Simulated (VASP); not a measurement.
Crystal: Te2Pd (Merenskyite).

```xyz
3
Lattice="4.0174 0.0000 0.0000 -2.0087 3.4792 0.0000 0.0000 0.0000 5.0929" Properties=species:S:1:pos:R:3 pbc="T T T"
Te    0.0000    2.3195    1.3390
Te    2.0087    1.1597    3.7539
Pd    0.0000    0.0000    0.0000
```

The cell isn't the ideal one: a relaxed cell with its volume scaled by 0.94.

| Quantity | Value |
| --- | --- |
| Program | VASP 6.6.1 |
| Task | relaxation of shape and atoms at fixed volume |
| Functional | PBE |
| Potentials or basis | VASP PAW PBE potentials, release 64 (Te, Pd) |
| Cutoff | 600 eV |
| k mesh | 12 × 12 × 7 |
| Occupations | methfessel-paxton, width 0.1 eV |
| Spin | no spin polarisation |

At the start: pressure 5.8 GPa; volume 23.73 Å³/atom.

Q: Where does the relaxation end?

A: Over 4 steps the energy falls by 8.0 meV/atom; space group P-3m1 (No. 164, to 0.05 Å).

Step by step:
```
step  energy change (eV)  largest force (eV/Å)  pressure (GPa)
   1              0.0000                0.4364            5.84
   2             -0.0165                0.2368            5.00
   3             -0.0232                0.0680            3.83
   4             -0.0239                0.0022            4.08
```

Final structure:
```cif
data_structure
_symmetry_space_group_name_H-M 'P 1'
_symmetry_Int_Tables_number 1
_cell_length_a 4.0439
_cell_length_b 4.0439
_cell_length_c 5.0265
_cell_angle_alpha 90.000
_cell_angle_beta 90.000
_cell_angle_gamma 120.000
_cell_volume 71.19
loop_
_atom_site_label
_atom_site_type_symbol
_atom_site_fract_x
_atom_site_fract_y
_atom_site_fract_z
_atom_site_occupancy
Te1 Te 0.33333 0.66667 0.27231 1
Te2 Te 0.66667 0.33333 0.72769 1
Pd1 Pd 0.00000 0.00000 0.00000 1
```

The PBE relaxation behind this (3 atoms in its input) took 2.1 min (wall time) on one MPI rank of Intel Xeon 6975P-C (Granite Rapids). Command: `mpirun -np 1 vasp_std > vasp.out`. The host was shared, so the time is rough.
